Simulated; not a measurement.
Take a crystal in which Ge has been replaced by Si on all its sites, with the cell rescaled by a rough guess (in some cases also distorted within its space group) and nothing relaxed:

```cif
data_structure
_symmetry_space_group_name_H-M 'P 1'
_symmetry_Int_Tables_number 1
_cell_length_a 5.5991
_cell_length_b 5.5991
_cell_length_c 3.8348
_cell_angle_alpha 90.000
_cell_angle_beta 90.000
_cell_angle_gamma 136.464
_cell_volume 82.81
loop_
_atom_site_label
_atom_site_type_symbol
_atom_site_fract_x
_atom_site_fract_y
_atom_site_fract_z
_atom_site_occupancy
Y1 Y 0.13861 0.86139 0.25000 1
Y2 Y 0.86139 0.13861 0.75000 1
Si1 Si 0.41562 0.58438 0.25000 1
Si2 Si 0.58438 0.41562 0.75000 1
```

Method: DFT PBE, scalar-relativistic, plane waves, PAW.

Cutoff 420 eV; k points 12×12×12 on the computed 4-atom cell (Γ-centred); Gaussian smearing, width 0.10 eV; no spin polarisation.

(1) Will this cell want to expand or contract, and how hard?

(2) Is it a metal on this mesh?

(3) What is its energy against the elements in their standard states?

Answers

(1) The pressure is 5.1 GPa (positive in compression), so the cell would expand.

(2) Yes, a band crosses the Fermi level.

(3) -0.825 eV/atom at this unrelaxed geometry, with the elements in the same functional.

Timing: 3 timed runs behind this (inputs of 2 to 4 atoms) took 1.4 to 12 s of wall time each, on one thread (processor not recorded). Among them: PBE single point, 12 s. Launch command of the longest: `dft run input.yaml --threads 1 --pin off --max-ram 1331MiB --backend cpu --events-out ev --progress --plain --runs-dir out`. The program was a development build.
